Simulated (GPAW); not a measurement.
# AgI (Iodargyrite) (P6_3mc) in GPAW: a series of runs

One crystal, AgI (Iodargyrite), is run at these levels: PBEsol; tasks: band structure.

Program: GPAW 26.7.0. These are calculated values, not measurements. Logs are shortened: lines on timing, memory, paths and dates and some standing lists are left out, and cuts for length are marked. The log counts tension as positive stress, the text compression.

## (1) Starting point

The structure is hexagonal, space group P6_3mc (No. 186). Conventional cell: a = 4.590 Å, b = 4.590 Å, c = 7.520 Å, α = 90.00°, β = 90.00°, γ = 120.00°. I (site symmetry 3m) is surrounded by 4 Ag at 2.78 to 2.82 Å. Ag (site symmetry 3m) has 4 I at 2.78 to 2.82 Å as nearest neighbours.

## (2) Band structure, PBEsol

Contents of run.py:

```python
from ase import Atoms
from ase.dft.bandgap import bandgap
from ase.io import write
from ase.units import GPa
from gpaw import GPAW, PW, setup_paths

setup_paths.insert(0, '.')

atoms = Atoms(['I', 'I', 'Ag', 'Ag'],
              cell=[[4.59, 0.0, 0.0],
                    [-2.295, 3.9750566034, 0.0],
                    [0.0, 0.0, 7.52]],
              scaled_positions=[[0.3333333333, 0.6666666667, 0.5],
                                [0.6666666667, 0.3333333333, 0.0],
                                [0.3333333333, 0.6666666667, 0.13],
                                [0.6666666667, 0.3333333333, 0.63]],
              pbc=True)

calc = GPAW(mode=PW(600),
            xc='PBEsol',
            kpts={'size': (7, 7, 4), 'gamma': True},
            occupations={'name': 'fermi-dirac', 'width': 0.05},
            nbands=41,
            convergence={'density': 1e-05, 'energy': 1e-05},
            maxiter=150,
            txt='gpaw.txt')
atoms.calc = calc
energy = atoms.get_potential_energy()
forces = atoms.get_forces()
stress = atoms.get_stress()
calc.write('gs.gpw')
write('result.traj', atoms)
print(f'Energy: {energy:.6f} eV')
print('Forces (eV/A):')
print(forces.round(4))
print('Stress (GPa):', (stress / GPa).round(3))
print('Fermi level:', round(calc.get_fermi_level(), 4), 'eV')
print(f'Gap: {bandgap(calc)[0]:.4f} eV, direct: {bandgap(calc, direct=True)[0]:.4f} eV')

path = atoms.cell.bandpath('GMKGALHA,LM,KH', npoints=100, eps=1e-4)
bs_calc = calc.fixed_density(kpts=path, symmetry='off', nbands=66,
                             convergence={'bands': 'CBM+6.0', 'eigenstates': 1e-6}, txt='bands.txt')
bs = bs_calc.band_structure()
bs.write('bs.json')
print(f'Gap on the path: {bandgap(bs_calc)[0]:.4f} eV')
```

Potentials or basis: PAW data sets generated in the run's folder for this functional, pw.

Run with:

```sh
gpaw-setup -f PBEsol Ag I
OMP_NUM_THREADS=1 python run.py
```

gpaw.txt:

```text
__  _  _
 | _ |_)|_||  |
 |__||  | ||/\| - 26.7.0

Input parameters:
  mode=PW(ecut=600.0),
  convergence={'density': 1e-05, 'energy': 1e-05},
  kpts=MonkhorstPack(size=(7, 7, 4), gamma=True),
  maxiter=150,
  nbands=41,
  occupations=Occupations(name='fermi-dirac', width=0.05),
  xc=XC(name='PBEsol')

Diagonalizing LCAO Hamiltonian
Converting LCAO to pw mode

            Ag
        I

        Ag

            I

Atoms  # Å, Bohr magnetons
|   | symbol |         x |        y |        z |    initial magnetic moments |
|---|--------|-----------|----------|----------|-----------------------------|
| 0 |      I | -0.000000 | 2.650038 | 3.760000 | ( 0.0000,  0.0000,  0.0000) |
| 1 |      I |  2.295000 | 1.325019 | 0.000000 | ( 0.0000,  0.0000,  0.0000) |
| 2 |     Ag | -0.000000 | 2.650038 | 0.977600 | ( 0.0000,  0.0000,  0.0000) |
| 3 |     Ag |  2.295000 | 1.325019 | 4.737600 | ( 0.0000,  0.0000,  0.0000) |

Unit cell  # Å
| periodic |         x |        y |        z |  lengths |     angles |
|----------|-----------|----------|----------|----------|------------|
|      yes |  4.590000 | 0.000000 | 0.000000 | 4.590000 |  90.000000 |
|      yes | -2.295000 | 3.975057 | 0.000000 | 4.590000 |  90.000000 |
|      yes |  0.000000 | 0.000000 | 7.520000 | 7.520000 | 120.000000 |

Number of symmetries: 6
Symmetry operations  # r_c * U_cc + t_c -> r_c
|   | kind |            matrix            |
|---|------|------------------------------|
| 0 |  σ   |  1, 1, 0,  0,-1, 0,  0, 0, 1 |
| 1 |  E   |  1, 0, 0,  0, 1, 0,  0, 0, 1 |
| 2 |  C3  |  0, 1, 0, -1,-1, 0,  0, 0, 1 |
| 3 |  σ   |  0,-1, 0, -1, 0, 0,  0, 0, 1 |
| 4 |  σ   | -1, 0, 0,  1, 1, 0,  0, 0, 1 |
| 5 |  C3  | -1,-1, 0,  1, 0, 0,  0, 0, 1 |

BZ-sampling:
  Number of BZ points: 196
  Number of IBZ points: 28

  Monkhorst-Pack size: [7, 7, 4]
  Monkhorst-Pack shift: [0.0, 0.0, 0.125]

K-points  # in reciprocal-cell coordinates
|     |                                coordinates |     weight |
|-----|--------------------------------------------|------------|
|   0 | (  0.00000000,   0.00000000,   0.00000000) | 0.00510204 |
|   1 | (  0.00000000,   0.00000000,   0.25000000) | 0.01020408 |
|   2 | (  0.00000000,   0.00000000,   0.50000000) | 0.00510204 |
|   3 | (  0.14285714,   0.00000000,  -0.25000000) | 0.03061224 |
|   4 | (  0.14285714,   0.00000000,   0.00000000) | 0.03061224 |
|   5 | (  0.14285714,   0.00000000,   0.25000000) | 0.03061224 |
|   6 | (  0.14285714,   0.00000000,   0.50000000) | 0.03061224 |
|   7 | (  0.28571429,  -0.14285714,   0.00000000) | 0.03061224 |
|   8 | (  0.28571429,  -0.14285714,   0.25000000) | 0.06122449 |
|   9 | (  0.28571429,  -0.14285714,   0.50000000) | 0.03061224 |
| ... |                                            |            |
|  27 | (  0.42857143,   0.42857143,   0.50000000) | 0.03061224 |

Plane wave coefficients: 4596
Cutoff: 600.0 eV

Spin-components: 1 (collinear spins)
Bands:           41
Projectors:      22
Spin-degeneracy: 2
Datatype:        complex128

Parallelization:
  kpt:    1
  domain: 1
  band:   1

Density:
  Valence electrons: 48.0
  Components: 1
  Grid points: [27 27 45]
  Charge: 0.0  # |e|

Potential:
  Grid points: [27 27 45]

species:
  I:
    name:    Iodine
    Z:       53.0
    valence: 7
    core:    46
    charge:  0.0  # [|e|]
    compensation charges:
      type: gauss
      rc: 0.37  # [Å]
      lmax: 2
    cutoffs:
      filter: 2.06  # [Å]
      core: 2.90  # [Å]
    projectors
    | kind |    occ | energy [eV] | rcut [Å] |
    |------|--------|-------------|----------|
    |   5s |  2.000 |     -17.423 |    1.164 |
    |   5p |  5.000 |      -7.100 |    1.164 |
    |    s |        |       9.788 |    1.164 |
    |    p |        |      20.112 |    1.164 |
    |    d |        |       0.000 |    1.164 |

    Using partial waves for I as LCAO basis

  Ag:
    name:    Silver
    Z:       47.0
    valence: 17
    core:    30
    charge:  0.0  # [|e|]
    compensation charges:
      type: gauss
      rc: 0.40  # [Å]
      lmax: 2
    cutoffs:
      filter: 2.35  # [Å]
      core: 2.19  # [Å]
    projectors
    | kind |    occ | energy [eV] | rcut [Å] |
    |------|--------|-------------|----------|
    |   5s |  1.000 |      -4.417 |    1.286 |
    |   4p |  6.000 |     -58.524 |    1.328 |
    |   5p |  0.000 |      -0.670 |    1.328 |
    |   4d | 10.000 |      -7.455 |    1.180 |
    |    s |        |      22.795 |    1.286 |
    |    d |        |      19.756 |    1.180 |

    Using partial waves for Ag as LCAO basis

Reference energy: -675977.935721  # eV

eigensolver:
  PPCG
  Converge bands: occupied
  niter=2

density mixing:
  MSR1-Mixer
  Pratt-step length: 0.05
  Maximum mixing coefficient: 0.75
  Old densities: 10
  SVD Regularization: 0.005
  Good broyden scale: 1.0
  Trust region scale: 1.0
  Backstep threshold: 4.0
  History deletion threshold: 6.0
  Fourier metric: weight=20.0, sigma=0.015

occupation numbers:
  Fermi-Dirac:
    width: 0.0500  # eV

poisson solver:
  ecut: 4800.0  # eV

xc functional:
  name: PBEsol with 2 nearest neighbor stencil

convergence criteria:
- Maximum integral of absolute [dens]ity change: 1e-05 electrons / valence electron
- Maximum [total energy] change in last 3 cyles: 1e-05 eV / valence electron
- Maximum integral of absolute [eigenst]ate change: 4e-08 eV^2 / valence electron
maximum number of iterations: 150

SCF iterations
|iter     | |      energy | eigst |  dens |
|---------|-|-------------|-------|-------|
|iter:   1| |  -11.110670 | +0.01 |       |
|iter:   2| |  -11.196634 | -2.08 | -1.65 |
|iter:   3| |-186767.003911 | +4.95 | -1.64 |
|iter:   4| |   16.211801 | +2.00 | +1.16 |
|iter:   5| |  -10.273151 | +0.49 | -0.91 |
|iter:   6| |  -11.066501 | -0.94 | -1.92 |
|iter:   7| |  -11.065639 | -2.47 | -2.07 |
|iter:   8| |  -11.062066 | -3.66 | -2.35 |
|iter:   9| |  -11.062030 | -4.94 | -2.87 |
|iter:  10| |  -11.062002c| -5.81 | -3.04 |
|iter:  11| |  -11.061991c| -6.27 | -3.41 |
|iter:  12| |  -11.061988c| -7.20 | -3.87 |
|iter:  13| |  -11.061987c| -7.37 | -4.13 |
|iter:  14| |  -11.061987c| -7.86c| -4.77 |
|iter:  15| |  -11.061987c| -8.41c| -5.32c|

Converged in 15 steps
Energy contributions relative to reference atoms: (reference = -675977.935721)

Energy contributions:
  Kinetic:          11.105430
  Coulomb:         -12.000982
  Zero:              0.171052
  External:          0.000000
  Xc:              -10.337487
  Entropy:          -0.000000
  Spinorbit:         0.000000
  ----------------------------
  Free energy:     -11.061987
  Extrapolated:    -11.061987

dipole moment: (0.000020, 0.000036, -39.955960)  # |e|*Ang

Fermi level: 3.538
Eigenvalues  # (at kpt = [0.000, 0.000, 0.000])
| band index |      eig [eV] | occ [0-2] |
|------------|---------------|-----------|
|          0 |       -51.132 |     2.000 |
|        ... |               |           |
|         16 |        -0.116 |     2.000 |
|         17 |        -0.116 |     2.000 |
|         18 |        -0.031 |     2.000 |
|         19 |         2.130 |     2.000 |
|         20 |         2.130 |     2.000 |
|         21 |         2.850 |     2.000 |
[... 8 lines left out ...]
|         30 |         9.527 |     0.000 |
|         31 |        10.107 |     0.000 |
|        ... |               |           |
|         40 |        16.062 |     0.000 |

Gap: 1.237 eV
Transition (v -> c):
  (s=0, k=0, n=23, [0.00, 0.00, 0.00]) -> (s=0, k=0, n=24, [0.00, 0.00, 0.00])
No difference between direct/indirect transitions

Forces  # eV/Ang
|        x |       y |        z |
|----------|---------|----------|
|  0.00000 | 0.00000 |  0.08367 |  # I    0
| -0.00000 | 0.00000 |  0.08388 |  # I    1
|  0.00000 | 0.00000 | -0.08380 |  # Ag   2
| -0.00000 | 0.00000 | -0.08374 |  # Ag   3

Stress tensor  # eV/Ang^3
|         x |        y |         z |
|-----------|----------|-----------|
|  0.003635 | 0.000000 | -0.000000 |
|  0.000000 | 0.003635 |  0.000000 |
| -0.000000 | 0.000000 |  0.000455 |

# Writing to gs.gpw (mode='')
```

Run time: 7.7 min. Hardware: 1 thread of AMD EPYC 7R43 (Zen 3), shared host; peak memory 0.91 GiB.

Results:

| Property | Result |
| --- | --- |
| Free energy | -11.0620 eV |
| Pressure | -0.4 GPa |
| Largest force | 0.084 eV/Å |
| Band gap on the k mesh | 1.24 eV, direct |
| Band gap along the path | 1.24 eV, direct |

Forces on the atoms (eV/Å):
```
I    0.000  0.000  0.084
I    0.000  0.000  0.084
Ag   0.000  0.000 -0.084
Ag   0.000  0.000 -0.084
```

Levels at the corners of the path, in eV from the valence-band top:
| point | band 22 | band 23 | band 24 | band 25 | band 26 | band 27 |
| --- | --- | --- | --- | --- | --- | --- |
| Γ | -0.04 | 0.00 | 0.00 | 1.24 | 2.59 | 5.71 |
| M | -1.81 | -1.06 | -0.68 | 3.25 | 3.53 | 4.71 |
| K | -1.54 | -1.54 | -1.27 | 4.23 | 4.45 | 4.45 |
| Γ | -0.04 | 0.00 | 0.00 | 1.24 | 2.59 | 5.71 |
| A | -0.39 | -0.39 | -0.39 | 2.58 | 2.58 | 5.56 |
| L | -1.25 | -1.24 | -1.24 | 3.14 | 3.14 | 4.82 |
| H | -1.92 | -1.14 | -1.14 | 3.85 | 3.85 | 5.56 |
| A | -0.39 | -0.39 | -0.39 | 2.58 | 2.58 | 5.56 |
| L | -1.25 | -1.24 | -1.24 | 3.14 | 3.14 | 4.82 |
| M | -1.81 | -1.06 | -0.68 | 3.25 | 3.53 | 4.71 |
| K | -1.54 | -1.54 | -1.27 | 4.23 | 4.45 | 4.45 |
| H | -1.92 | -1.14 | -1.14 | 3.85 | 3.85 | 5.56 |

Caveat: spin-orbit coupling is left out, which moves the levels of the heavy elements.

## (3) Band structure, PBEsol, spin-orbit coupling, no magnetisation

Edit run.py of step 2 so:

```diff
@@ -1 +1,2 @@
+import numpy as np
 from ase import Atoms
@@ -5,2 +6,3 @@
 from gpaw import GPAW, PW, setup_paths
+from gpaw.spinorbit import soc_eigenstates
 
@@ -45 +47,7 @@
 print(f'Gap on the path: {bandgap(bs_calc)[0]:.4f} eV')
+
+soc = soc_eigenstates(bs_calc, theta=90, phi=0)
+np.savetxt('soc_bands.dat', soc.eigenvalues(), fmt='%.4f')
+mesh = soc_eigenstates('gs.gpw', theta=90, phi=0)
+np.savetxt('soc_mesh.dat', mesh.eigenvalues(), fmt='%.4f')
+print('Fermi level with spin-orbit coupling:', round(mesh.fermi_level, 4), 'eV')
```

Potentials or basis: PAW data sets generated in the run's folder for this functional, pw.

Run with:

```sh
gpaw-setup -f PBEsol Ag I
OMP_NUM_THREADS=1 python run.py
```

It took 6 min on 1 thread of AMD EPYC 7R43 (Zen 3), shared host; peak memory 1 GiB.

The run converged. Its results:

- Free energy: -11.0620 eV
- Pressure: -0.4 GPa
- Largest force: 0.084 eV/Å
- Band gap on the k mesh: 0.96 eV, direct
- Band gap along the path: 0.96 eV, direct

Forces on the atoms (eV/Å):
```
I    0.000  0.000  0.084
I    0.000  0.000  0.084
Ag   0.000  0.000 -0.084
Ag   0.000  0.000 -0.084
```

Stress tensor (GPa, compression positive):
```
-0.58  0.00  0.00
 0.00 -0.58  0.00
 0.00  0.00 -0.07
```

Levels at the corners of the path, in eV from the valence-band top:
```tsv
point	band 44	band 45	band 46	band 47	band 48	band 49	band 50	band 51	band 52	band 53
Γ	-0.73	-0.03	-0.03	0.00	0.00	0.96	0.96	2.31	2.31	5.28
M	-2.00	-1.34	-1.34	-0.88	-0.88	2.96	2.96	3.27	3.27	4.43
K	-1.78	-1.78	-1.72	-1.49	-1.49	3.82	3.96	3.96	4.22	4.33
Γ	-0.73	-0.03	-0.03	0.00	0.00	0.96	0.96	2.31	2.31	5.28
A	-0.85	-0.42	-0.42	-0.42	-0.42	2.31	2.31	2.31	2.31	5.30
L	-1.65	-1.33	-1.33	-1.33	-1.33	2.87	2.87	2.87	2.87	4.55
H	-2.06	-1.41	-1.41	-1.34	-1.34	3.51	3.51	3.63	3.63	5.18
A	-0.85	-0.42	-0.42	-0.42	-0.42	2.31	2.31	2.31	2.31	5.30
L	-1.65	-1.33	-1.33	-1.33	-1.33	2.87	2.87	2.87	2.87	4.55
M	-2.00	-1.34	-1.34	-0.88	-0.88	2.96	2.96	3.27	3.27	4.43
K	-1.78	-1.78	-1.72	-1.49	-1.49	3.82	3.96	3.96	4.22	4.33
H	-2.06	-1.41	-1.41	-1.34	-1.34	3.51	3.51	3.63	3.63	5.18
```

Caveat: spin-orbit coupling was added after a scalar SCF, so levels and gaps hold it while energy, forces, pressure and moments don't; this program's spin-orbit splittings come out too wide for heavy elements. A hybrid or GW would open this gap; PBEsol tends to underestimate it.

## (4) The reference run

An earlier run on the cell as given: functional PBEsol; potentials or basis PAW data sets generated in the run's folder for this functional; cutoff 600 eV; basis pw; k mesh 7 × 7 × 4; occupations fermi-dirac, width 0.05 eV; no spin polarisation.

- Pressure: -0.4 GPa
- Largest force: 0.084 eV/Å
- Band gap on the k mesh: 1.24 eV, direct

## (5) Overview

| task | spin | band path | band points | spin axis theta (degrees) | spin axis phi (degrees) | soc after scf | gap on the mesh (eV) | pressure (GPa) | largest force (eV/Å) |
| --- | --- | --- | --- | --- | --- | --- | --- | --- | --- |
| band structure | off | GMKGALHA,LM,KH | 100 | - | - | - | 1.24 | -0.4 | 0.08 |
| band structure | SOC, no magnetisation | GMKGALHA,LM,KH | 100 | 90 | 0 | second variation | 0.96 | -0.4 | 0.08 |
| single point | off | - | - | - | - | - | 1.24 | -0.4 | 0.08 |

Alike in all rows: level PBEsol; potentials or basis PAW data sets generated in the run's folder for this functional, pw; cell as given; k mesh 7 × 7 × 4; cutoff (eV) 600; smearing fermi-dirac 0.05 eV.

Caveats: spin-orbit coupling is left out, which moves the levels of the heavy elements (some runs); spin-orbit coupling was added after a scalar SCF, so levels and gaps hold it while energy, forces, pressure and moments don't (some runs); this program's spin-orbit splittings come out too wide for heavy elements (some runs).

Total energies depend on the potentials used, so only differences within one code and one set of settings carry meaning.
